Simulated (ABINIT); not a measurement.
Write the native input for ABINIT 10.8.3 (patched build) that does the following.

```
Task                : band structure
Functional          : PBEsol
Potentials or basis : JTH PAW PBE v2.0
Cutoff              : 626 eV
k mesh              : 7 × 7 × 9
Occupations         : fermi-dirac, width 0.05 eV
Spin                : no spin polarisation
Fine-grid cutoff    : 1224.51 eV
```

Crystal: CaF2.

```
Ca F
1.0
     3.74957    0.00000    0.00000
     0.00000    3.74957    0.00000
     0.00000    0.00000    3.02289
Ca F
1 2
Direct
  0.00000 0.00000 0.50000
  0.50000 0.00000 0.00000
  0.00000 0.50000 0.00000
```

The cell comes from a database or a generator and needn't be the stable form of this composition.

One way to write it, as run:

run.abi

```
ndtset 2

pp_dirpath "./"
pseudos "Ca.GGA_PBE-JTH.xml, F.GGA_PBE-JTH.xml"

acell 7.0856660543 7.0856660543 5.7124417638
rprim
     1.0000000000     0.0000000000     0.0000000000
     0.0000000000     1.0000000000     0.0000000000
     0.0000000000     0.0000000000     1.0000000000
ntypat 2
znucl 20 9
natom 3
typat 1 2 2
xcart
     0.0000000000     0.0000000000     1.5114470000
     1.8747865000     0.0000000000     0.0000000000
     0.0000000000     1.8747865000     0.0000000000 Angstrom

ecut 625.861884 eV
pawecutdg 45.0
pawxcdev 0

ixc -116133

occopt 3
tsmear 0.05 eV

nstep 100

iomode 3
prtwf 0
prteig 0
prtebands 0
enunit 1
prtden1 1
prtvha1 1
prtvclmb1 1
prtpot1 1

kptopt1 1
ngkpt1 7 7 9
nshiftk1 1
shiftk1 0.0 0.0 0.0
nband1 16
tolvrs1 1.0e-9

iscf2 -2
getden2 1
nband2 22
nbdbuf2 4
tolwfr2 1.0e-11
kptopt2 -7
ndivsm2 5
prteig2 1
prtvol2 -3
kptbounds2
     0.0000000000     0.0000000000     0.0000000000
     0.0000000000     0.5000000000     0.0000000000
     0.5000000000     0.5000000000     0.0000000000
     0.0000000000     0.0000000000     0.0000000000
     0.0000000000     0.0000000000     0.5000000000
     0.0000000000     0.5000000000     0.5000000000
     0.5000000000     0.5000000000     0.5000000000
     0.0000000000     0.0000000000     0.5000000000
```

Potentials or basis: JTH PAW PBE v2.0.

Run with:

```bash
$ abinit run.abi > log 2>&1
```

It gave:

```json
{
  "Pressure": "-4.0 GPa",
  "Band gap on the k mesh": "5.10 eV, indirect (least direct gap 5.64 eV)",
  "Band gap along the path": "5.04 eV, indirect (least direct gap 5.64 eV)",
  "Valence electrons inside the program's atomic spheres": "Ca 7.39; F 5.65"
}
```

Caveat: the PAW data sets were made with another functional, which shifts forces and pressure a little.

It took 50 s on 1 thread of Intel(R) Xeon(R) Platinum 8488C (Sapphire Rapids), on a shared host, peak memory 0.14 GiB.
